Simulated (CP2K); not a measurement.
Runs of CP2K 2026.2 on Ni. The structure is cubic, space group Im-3m (No. 229). Conventional cell: a = 2.767 Å, b = 2.767 Å, c = 2.767 Å, α = 90.00°, β = 90.00°, γ = 90.00°. Around Ni (site symmetry m-3m) lie 8 Ni at 2.40 Å. This isn't the form of Ni at room conditions, which is fcc.

| task | level | potentials or basis | cell | smearing | EPS_DEFAULT | NGRIDS | potentials | points a segment of the path (NPOINTS) | bands added on the path | pressure (GPa) | moment (μB) |
| --- | --- | --- | --- | --- | --- | --- | --- | --- | --- | --- | --- |
| single point | PBEsol | GTH_POTENTIALS Ni GTH-PBE-q18; TZVP-MOLOPT-SR-GTH basis | as given | fermi-dirac 0.05 eV | 1.0E-10 | 5 | Ni GTH-PBE-q18 of GTH_POTENTIALS | - | - | -2.0 | 0.62 |
| single point | PBEsol | GTH_POTENTIALS Ni GTH-PBE-q18; TZVP-MOLOPT-SR-GTH basis | as given | fermi-dirac 0.05 eV | 1.0E-10 | 4 | Ni GTH-PBE-q18 of GTH_POTENTIALS | - | - | -2.0 | 0.62 |
| single point | PBEsol | GTH_POTENTIALS Ni GTH-PBE-q18; TZVP-MOLOPT-SR-GTH basis | cell strained at random at fixed volume | fermi-dirac 0.05 eV | 1.0E-10 | 5 | Ni GTH-PBE-q18 of GTH_POTENTIALS | - | - | -1.5 | 0.62 |
| band structure | LDA | GTH_POTENTIALS Ni GTH-PADE-q18; TZVP-MOLOPT-SR-GTH basis | as given | fermi-dirac 0.01 eV | 1.0E-9 | 4 | Ni GTH-PADE-q18 of GTH_POTENTIALS | 8 | 6 | (a) | 0.63 |
| band structure | PBEsol | GTH_POTENTIALS Ni GTH-PBE-q18; TZVP-MOLOPT-SR-GTH basis | as given | fermi-dirac 0.01 eV | 1.0E-9 | 4 | Ni GTH-PBE-q18 of GTH_POTENTIALS | 6 | 2 | -2.1 | 0.63 |

Alike in all rows: spin collinear, ferromagnetic start; k mesh 13 × 13 × 13.

Task: Estimate the missing entries.

Result: (a) -11.9.

Caveats: the basis of atomic orbitals isn't converged, which shifts pressures, moduli and gaps; the potentials were made for another functional, which shifts forces and pressure (some runs).

Wall times: LDA band structure, 3.8 min; PBEsol band structure, 4.5 min; PBEsol single point (3 runs), 5.3 to 9.9 min each. They ran on one thread of Intel Xeon Platinum 8259CL (Skylake/Cascade Lake). Launch command of the longest: `OMP_NUM_THREADS=1 cp2k.psmp -i ni_scf.inp -o ni_scf.out`. This isn't a like-for-like benchmark. The hosts were shared with other jobs.
